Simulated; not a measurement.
A sound run on PdRh (R-3m), total moment held at 1 μB (DFT, r2SCAN, PAW with the program's default frozen-core files, scalar-relativistic):

```yaml
crystal:
  lattice:
    - [1.3792149729, 0.7962901359, 4.4952460509]
    - [-1.3792149729, 0.7962901359, 4.4952460509]
    - [0.0, -1.5925802718, 4.4952460509]
  atoms:
    - { symbol: Pd, position: [0.0, 0.0, 0.0], spin: 0.332 }
    - { symbol: Rh, position: [0.5, 0.5, 0.5], spin: 0.668 }
magnetization:
  spin_polarized: true
  initial_magnetization: 1.0
  spin_locking: { lock_magnetization: hard }
kpoints:
  mp_grid: { grid: [12, 12, 12] }
scf:
  occupations: { method: fermi_dirac, width: 0.05 }
  lower_state_search: "off"
hamiltonian:
  xc: r2scan
  pseudopotentials: { kind: paw }
output:
  forces: true
  stress: true
  eigenvalues: true
```

It converged in 16 iterations. Site moments (μB): Pd1 0.33, Rh2 0.70. Cell moment 1.00 μB. Pressure -6.16 GPa.

The input is then changed, output keys apart:

```diff
-  occupations: { method: fermi_dirac, width: 0.05 }
+  occupations: { method: tetrahedron }
+  mixing:
+    preconditioner: local_kerker
+    algorithm: msr1
+    beta: 0.05
+    ndim: 4
```

Task: What happens?

Result: The calculation finished and met its thresholds. Free energy -13400.8125 eV against -13400.8231 eV (not comparable, since the functional, the files or the filling changed), cell moment 1.00 μB, pressure -6.22 GPa.
```
Warning: output.forces, output.stress, relax.cell or npt_langevin: where a Kohn–Sham band that disperses or a degenerate level is filled in part under the method tetrahedron, the forces or the stress that this run publishes need not agree with its energy (scf.occupations.method in the input reference, under Limitations); prefer a smearing scheme for the forces or the stress
Warning: output.stress: scf.convergence.dr2_threshold = 1e-7 eV (the SCF's general default) is looser than the 2e-10 eV advised for a printed stress (1e-10 eV for each atom of the cell: 2). What an SCF threshold leaves in a stress goes as its square root, and in the free energy as the threshold itself, and one threshold admits the most on a small cell: of the crystals measured, under no hybrid fun …
basis.fft_grid_basis auto: the FFT boxes are laid along the combinations [[1, 0, -1], [0, 1, -1], [0, 0, 1]] of the cell's own vectors, 2.758, 2.758 and 4.769 Å long. The dense box has 24×24×36 points. Along the cell's own vectors, as sized, it would have 36×36×36, 2.25 times as many. Of the 12 symmetry operations that the crystal satisfies within crystal.symmetry.tolerance (time reversal apart; o …
Engine: dft
Pseudopotentials: kind: paw
Pseudopotential: Pd, paw, valence charge 18, recommended cutoff 500 eV (meta_gga), Pd.paw
Pseudopotential: Rh, paw, valence charge 17, recommended cutoff 500 eV (meta_gga), Rh.paw
Functional definition: r2SCAN
  parameter k0 = 0.174
  parameter k1 = 0.065
  parameter a1 = 4.9479
  exchange = r2scan_x(k0 = k0, k1 = k1, a1 = a1)
  correlation = r2scan_c
Crystal: 2 atoms, lattice volume = 29.622 Å³
[...]
--- Forces (eV/Å), atoms counted from 1 ---
  atom   1  Pd     0.00000000     0.00000000    -0.00000000
  atom   2  Rh     0.00000000     0.00000000     0.00000000
  max |Σ_I F_I| component: 7.67e-29 eV/Å
--- Stress (GPa, compression-positive) ---
       -7.036679       0.000000      -0.000000
        0.000000      -7.036679      -0.000000
       -0.000000      -0.000000      -4.573784
  P = ⅓ Tr σ = -6.2157 GPa (-62.157 kbar)
--- Band table (eV; the first three rows and the last of 378) ---
  k-point 0 ↑: bands = ["-67.0653", "-61.1275", "-32.0908", "-31.7320", "-31.7320", "-28.1984", "-27.9849", "-27.9849", "12.4774", "14.1380", "16.5649", "16.5649", "16.7364", "16.7613", "16.7613", "18.4194", "18.4194", "19.7588", "19.7588", "21.0253", "27.7176", "36.3953"]
  k-point 1 ↑: bands = ["-67.0628", "-61.1237", "-32.0871", "-31.7537", "-31.7373", "-28.1956", "-28.0155", "-27.9923", "12.7198", "14.3157", "16.4541", "16.6258", "16.6892", "16.8330", "16.8814", "18.2941", "18.4619", "18.8652", "19.6911", "22.1305", "27.7514", "36.6165"]
  k-point 2 ↑: bands = ["-67.0560", "-61.1132", "-32.0770", "-31.8124", "-31.7517", "-28.1879", "-28.0987", "-28.0124", "13.3926", "14.7765", "16.1837", "16.2967", "16.9863", "17.0775", "17.2369", "17.7379", "18.1106", "18.6272", "19.5093", "23.7302", "27.9721", "36.1509"]
  k-point 188 ↓: bands = ["-66.6793", "-60.3946", "-31.6155", "-31.3644", "-31.3644", "-27.4027", "-27.2285", "-27.2285", "14.2141", "14.2325", "16.8092", "17.1629", "17.1629", "17.3239", "17.8482", "17.8482", "18.5606", "18.5606", "19.7707", "19.7707", "34.8520", "35.4066"]
```

Cost: of two timed runs behind this (inputs of 2 atoms), the shorter needed 56 s of wall time and the longer 57 s, on one thread of Arm Neoverse V1. Launch command: `dft run input.yaml --threads 1 --pin off --max-ram 3072MiB --backend cpu --events-out ev --progress --plain --runs-dir out`. The hosts were shared, and the program was a development build.
